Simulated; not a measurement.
The crystal of GaN (P6_3mc), relaxed at this level, has 11.76 Å³/atom and a gap on the mesh of 1.71 eV:

```
Ga N
1.0
     3.21836    0.00000    0.00000
    -1.60918    2.78718    0.00000
     0.00000    0.00000    5.24312
Ga N
2 2
Direct
  0.33333 0.66667 0.99914
  0.66667 0.33333 0.49914
  0.33333 0.66667 0.37586
  0.66667 0.33333 0.87586
```

Cells of 12 atoms of this composition were thrown in at random at the volumes given and pushed apart as soft spheres, like charges further apart, which can already order a small cell. Each cell was relaxed without symmetry on coarser meshes and computed once more; the crystal stands on its own mesh of 12×12×6. The calculation used DFT PBE, scalar-relativistic, plane waves, PAW.

Cutoff 420 eV; k points 5×5×4 on the computed 12-atom cell (Γ-centred); Gaussian smearing, width 0.02 eV; no spin polarisation. Other cells take the settings in the table.

Q: Where do the relaxations end?

A: One draw a row:

| start V/V(crystal) | E − E(crystal) (meV/atom) | final V/V(crystal) | gap on mesh (eV) | space group at 0.1 Å | k mesh | smearing (eV) | P (GPa) | largest force (eV/Å) | relaxation |
| --- | --- | --- | --- | --- | --- | --- | --- | --- | --- |
| 1.00 | 204 | 1.093 | 1.24 | P1 | 5×5×4 | 0.02 | 0.0 | 0.01 | whole |
| 1.08 | 168 | 1.056 | 1.31 | P1 | 6×4×5 | 0.02 | -0.1 | 0.02 | whole |
| 1.16 | 170 | 1.047 | 1.35 | n/a | 5×6×6 | 0.10 | 1.3 | 0.17 | stopped early |

The k mesh is coarse. An odd mesh misses points on the zone edge, so a gap read on it can be too wide.

Cost: 6 runs of about 46 core-minutes in all (earlier runs that led there not counted), on Intel Xeon Processor @ 2.50GHz (Skylake/Cascade Lake) (shared hosts).